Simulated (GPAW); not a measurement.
Runs of GPAW 26.7.0 on SiC (Moissanite). It takes space group P6_3mc (No. 186, hexagonal). Conventional cell: a = 3.076 Å, b = 3.076 Å, c = 5.048 Å, α = 90.00°, β = 90.00°, γ = 120.00°. Si (site symmetry 3m) is surrounded by 4 C at 1.87 to 1.94 Å. C (site symmetry 3m) has 4 Si at 1.87 to 1.94 Å as nearest neighbours. 

| task | level | potentials or basis | cell | k mesh | cutoff (eV) | smearing | band path | band points | response ecut | frequency | extrapolate | grid spacing | mesh quality | gap on the mesh (eV) | pressure (GPa) | largest force (eV/Å) |
| --- | --- | --- | --- | --- | --- | --- | --- | --- | --- | --- | --- | --- | --- | --- | --- | --- |
| band structure | PBE | GPAW PAW data sets (gpaw-data 1.2.1), fd | as given | 7 × 7 × 4 | - | fermi-dirac 0.05 eV | GMKGALHA,LM,KH | 100 | - | - | - | 0.16 Å | not flagged | - | - | 0.77 |
| band structure | AM05 | PAW data sets generated in the run's folder for this functional, pw | as given | 7 × 7 × 4 | 800 | fermi-dirac 0.05 eV | GMKGALHA,LM,KH | 80 | - | - | - | - | not flagged | - | (b) | 0.75 |
| relaxation of cell and atoms | PBEsol+D3(BJ) | PAW data sets generated in the run's folder for this functional, pw | relaxed | 7 × 7 × 4 | 800 | fermi-dirac 0.05 eV | - | - | - | - | - | - | not flagged | 2.41 | -0.2 | 0.02 |
| single point | PBE | GPAW PAW data sets (gpaw-data 1.2.1), pw | as given | 10 × 10 × 5 | 800 | fermi-dirac 0.05 eV | - | - | - | - | - | - | not flagged | 2.47 | 5.0 | 0.77 |
| band structure | WC | PAW data sets generated in the run's folder for this functional, pw | as given | 7 × 7 × 4 | 800 | fermi-dirac 0.05 eV | GMKGALHA,LM,KH | 60 | - | - | - | - | not flagged | - | 1.4 | (a) |

Alike in all rows: no spin polarisation.

Question: Estimate the missing entries.

Answer: (a) 0.76; (b) 1.0.

Caveats: an odd mesh through Γ misses points on the zone boundary, where band edges often lie (some runs); the real-space grid adds noise to forces (some runs); the real-space grid changes only in steps as the cell moves (some runs).

Not every run made on this cell is shown here.

Wall times with 4 atoms in the input: PBE single point, 46 s; WC band structure, 55 s; AM05 band structure, 66 s; PBE band structure, 4.1 min; PBEsol+D3(BJ) cell relaxation, 4.3 min. They ran on one thread of Arm Neoverse V1 or Arm Neoverse V2. This isn't a like-for-like benchmark. The hosts were shared with other jobs, which can slow a run.
